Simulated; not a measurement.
## V3Pt (Pm-3m)

Theory: DFT PBE, scalar-relativistic, plane waves, PAW.

Plane waves to 420 eV, a k mesh through Γ of 12×12×12 on the computed 4-atom cell and Gaussian smearing (0.10 eV); no spin polarisation.

The structure is relaxed at this level of theory with its symmetry kept. Whether it is the stable form of this composition wasn't checked.

```yaml
crystal:
  lattice:
    - [3.83004, 0.00000, 0.00000]
    - [0.00000, 3.83004, 0.00000]
    - [0.00000, 0.00000, 3.83004]
  atoms:
    - { symbol: V, position: [0.00000, 0.50000, 0.50000] }
    - { symbol: V, position: [0.50000, 0.00000, 0.50000] }
    - { symbol: V, position: [0.50000, 0.50000, 0.00000] }
    - { symbol: Pt, position: [0.00000, 0.00000, 0.00000] }
```

(1) Formation energy from the elements' standard states (uncorrected)?

(2) Density of states at the Fermi level?

(3) Löwdin character within 0.5 eV of the Fermi level?

(4) Bulk modulus?

(5) Its pressure derivative?

(6) Bader charges (e)?

Spin-orbit coupling is left out, which matters for the bands of heavy elements.

A ferromagnetic start lost its moments in a first run, so spin was left out; other magnetic orders weren't tried.

## Answers

(1) -0.241 eV/atom.

(2) 7.07 states/eV per cell.

(3) V 3d 85 %, unprojected 5 %.

(4) 211 GPa.

(5) 4.3.

(6) V (3 in the cell) 0.65, Pt (1 in the cell) -1.96.

Time and hardware: 11 of the runs behind this needed 4.2 to 59 s of wall time each (median 8.2 s), on 1 to 2 threads of Arm Neoverse V1 (where recorded). Among them: PBE single point (8 runs), 7.9 to 59 s each on one thread; PBE cell relaxation, 18 s on 2 threads. The times give a sense of scale, and aren't a controlled comparison. Some hosts were shared, so the times are rough. The program was a development build.
